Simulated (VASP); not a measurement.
A run of VASP 6.6.1 is set up as follows.

Contents of INCAR:

```
  PREC = Accurate
  ENCUT = 520
  EDIFF = 1E-6
  ISMEAR = 0
  SIGMA = 0.05
  LREAL = False
  LASPH = True
  NELM = 100
  ALGO = Fast
  ISIF = 2
  LWAVE = False
  LCHARG = False
  GGA = PS
  NBANDS = 36
```

Contents of KPOINTS:

```
Automatic mesh
0
Gamma
  8 8 4
```

Contents of POSCAR:

```
CdTe
1.0
    4.5210703005      0.0000000000      0.0000000000
   -2.2605351503      3.9153617325      0.0000000000
    0.0000000000      0.0000000000     10.2712884812
Cd Te
3 3
Direct
    0.0000000000      0.4943148806      0.6666666667
    0.5056851194      0.5056851194      0.0000000000
    0.4943148806      0.0000000000      0.3333333333
    0.0000000000      0.4971831827      0.1666666667
    0.5028168173      0.5028168173      0.5000000000
    0.4971831827      0.0000000000      0.8333333333
```

Potentials or basis: VASP PAW PBE potentials, release 64 (Cd, Te).

Launch:

```bash
$ cat potpaw_PBE.64/Cd/POTCAR potpaw_PBE.64/Te/POTCAR > POTCAR
$ mpirun -np 1 vasp_std > vasp.out
```

**Question.** Estimate the band gap on the k mesh.

**Answer.** 0.10 eV, indirect (least direct gap 0.17 eV).

**Question.** Predict the pressure.

**Answer.** 0.2 GPa.

Caveat: the PAW data sets were made with another functional, which shifts forces and pressure a little; spin-orbit coupling is left out, which moves the levels of the heavy elements. A k mesh can miss the band edges.

The PBEsol single point behind this (6 atoms in its input) took 2.8 min on one MPI rank of AMD EPYC 7R13 (Zen 3). The host was shared with other jobs.
